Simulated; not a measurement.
Input file:

```yaml
crystal:
  lattice:
    - [3.146767, 0.0, 0.0]
    - [0.0, 3.146767, 0.0]
    - [0.0, 0.0, 4.4577]
  atoms:
    - { symbol: Ta, position: [0.0, 0.0, 0.0] }
    - { symbol: Ta, position: [0.5, 0.5, 0.5] }
    - { symbol: C, position: [-0.0378865038, -0.0288709015, 0.501305606] }
    - { symbol: "N", position: [0.5, 0.5, 0.0] }
basis:
  ecutwfc: 420
kpoints:
  mp_grid: { grid: [12, 12, 8] }
hamiltonian:
  xc: pbe
scf:
  occupations: { method: gaussian, width: 0.1 }
output:
  forces: true
  stress: true
  eigenvalues: true
```

Launched with
```bash
dft run input.yaml --threads 1 --pin off --max-ram 1331MiB --backend cpu --events-out ev --progress --plain --runs-dir out
```

All numbers below come from DFT PBE, scalar-relativistic, plane waves, PAW.

Abridged output (final results; tables in files aren't shown):

```
SCF 1 converged in 6 iterations: F = -20502.229907 eV  dr2 = 1.73e-8
SCF converged after 6 iterations
Free energy (F): -20502.229907 eV
Harris-Foulkes:  -20502.229907 eV  (|F-HF|=1.07e-8)
Internal energy: -20502.221112 eV  (E = F + TS)
E sigma→0 (E₀):  -20502.225510 eV
Entropy (-TS):   -0.008795 eV (-2.199 meV/atom)
Fermi energy:    20.452861 eV
--- Per-component energies (eV) ---
  E_band       = -122.195555
  E_kinetic    = 956.440767
  E_local      = -1167.222714  (includes V_loc(G=0)·N_el)
  E_nonlocal   = 100.744881
  E_hartree    = 394.031355
  E_xc         = -547.808394
  E_vxc        = -547.825204  (∫ρ·V_xc dr)
  E_paw        = -17020.025952  (= ΣΔE_a)
  E_vpaw       = -252.396722  (= ΣTr[D̂ρ^β])
  E_aug_tail   = 0.000372  (compensation charges beyond the density's cutoff)
  E_ewald      = -3218.381427
  E_smearing   = -0.008795  (= −TS)
--- Forces (eV/Å), atoms counted from 1 ---
  atom   1  Ta    -0.14376428    -0.10375390     0.05810183
  atom   2  Ta    -1.25228334    -0.96331839    -0.00173310
  atom   3  C      1.55321022     1.19600783    -0.06561204
  atom   4  N     -0.15713593    -0.12891086     0.00923329
--- Stress (GPa, compression-positive) ---
        0.949504       2.781368       0.015282
        2.781368       1.334631       0.012591
        0.015282       0.012591      -1.523007
  P = ⅓ Tr σ = 0.2537 GPa (2.537 kbar)
--- Band table (eV; the first three rows and the last of 580) ---
  k-point 0: bands = ["-48.7918", "-48.5095", "-15.5906", "-15.2842", "-15.2823", "-14.9476", "-14.8714", "-14.8587", "2.5645", "6.6264", "14.5822", "15.3962", "16.4089", "16.4220", "18.0826", "18.3322", "18.7551", "18.7979", "19.2359", "19.9032", "20.8300", "21.2213"]
  k-point 1: bands = ["-48.7914", "-48.5100", "-15.5698", "-15.2788", "-15.2770", "-14.9755", "-14.8771", "-14.8642", "2.6573", "6.7021", "14.2785", "15.4782", "16.3147", "16.3288", "17.2375", "18.0660", "18.4675", "18.8679", "19.4596", "20.1453", "21.1585", "21.8425"]
  k-point 2: bands = ["-48.7902", "-48.5112", "-15.5092", "-15.2649", "-15.2635", "-15.0527", "-14.8916", "-14.8781", "2.8951", "6.8905", "13.6374", "15.7138", "15.7654", "16.1325", "16.1560", "17.6306", "18.0287", "18.6700", "20.2848", "20.8677", "21.3628", "22.4683"]
  k-point 579: bands = ["-48.7568", "-48.4814", "-15.5648", "-15.5633", "-15.2637", "-15.2318", "-15.2252", "-15.1777", "3.9052", "8.4484", "13.4743", "13.9613", "14.0501", "15.0271", "15.1947", "15.2784", "20.5745", "20.5896", "21.5223", "21.7133", "24.0253", "24.3755"]
```

Self-consistency was reached.

Spin–orbit coupling is left out, which can shift energies with elements as heavy as these. Spin polarisation was left out, and a magnetic state may lie lower.

Cost: the PBE single point behind this (4 atoms in its input) took 19 s (wall time) on one thread (processor not recorded). The program was a development build.
